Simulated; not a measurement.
Runs of the program on In2Pt (Damiaoite). Symmetry: Fm-3m, No. 225, cubic system. The conventional cell has a = 6.364 Å, b = 6.364 Å, c = 6.364 Å, α = 90.00°, β = 90.00°, γ = 90.00°. Pt (site symmetry m-3m) is surrounded by 8 In at 2.76 Å. In (site symmetry -43m) has 4 Pt at 2.76 Å as nearest neighbours.

```csv
task,level,spin,cell,k mesh,points for each segment of the path,gap on the mesh (eV),pressure (GPa)
band structure,PBEsol,"SOC, no magnetisation",as given,5 × 5 × 5,14,none,(a)
band structure,RPBE,off,as given,7 × 7 × 7,14,none,8.2
band structure,PBEsol,off,as given,7 × 7 × 7,14,none,0.5
relaxation of cell and atoms,RPBE,off,relaxed,7 × 7 × 7,-,none,0.0
band structure,revPBE,off,as given,7 × 7 × 7,14,none,7.5
```

Alike in all rows: potentials or basis built-in PAW; cutoff (eV) 420; smearing fermi-dirac 0.05 eV.

Problem. Fill in the values left out.

Solution. (a) 0.3.

Caveats: the PAW data sets come from PBE, with cores solved anew for the run's functional, which leaves a small shift of forces and pressure; spin-orbit coupling is left out, which moves the levels of the heavy elements (some runs); the plane-wave basis is chosen anew once the cell has moved, so the energies of steps on either side of that aren't comparable (some runs).

A k mesh can miss the band edges, and rows without SOC leave out spin-orbit coupling on In, Pt.

A gap of «none» marks a metal or a gap under the smearing width.

Wall-clock times with 3 atoms in the input: PBEsol band structure, 5.5 s; RPBE band structure, 5.8 s; revPBE band structure, 8.4 s; RPBE cell relaxation, 10 s; PBEsol band structure with spin-orbit coupling, 66 s. They ran on one thread of Intel Xeon at 2.3 GHz. This isn't a like-for-like benchmark. The hosts were shared with other jobs. The program was a development build.
